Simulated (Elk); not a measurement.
The system is PbI2.

```
CELL_PARAMETERS angstrom
4.55500 0.00000 0.00000
-2.27750 3.94475 0.00000
0.00000 0.00000 6.97700
ATOMIC_POSITIONS crystal
Pb 0.00000 0.00000 0.00000
I 0.66667 0.33333 0.73500
I 0.33333 0.66667 0.26500
```

Base run:

* Program: Elk 11.2.3 (patched build)
* Functional: PBEsol
* Potentials or basis: APW+lo
* rgkmax: 8
* k mesh: 7 × 7 × 4
* Occupations: fermi-dirac, width 0.05 eV
* Spin: no spin polarisation

Its results: band gap on the k mesh 2.12 eV, direct.

Problem. The run is repeated on the same cell with these changes: functional from PBEsol to TB-mBJ. What comes out?

Solution. Band gap on the k mesh 2.94 eV, direct.

Caveats: spin-orbit coupling is left out, which as a rule narrows the gap of such compounds by several tenths of an eV; some core charge leaks from the spheres; this is a model potential without an energy functional, so only levels have meaning (some runs).

Wall-clock times with 3 atoms in the input: PBEsol band structure, 32 s; TB-mBJ band structure, 6.5 min. They ran on 8 threads of Intel Xeon Platinum 8488C (Sapphire Rapids). Each time covers all that its run computed. The hosts were shared with other jobs, which can slow a run.
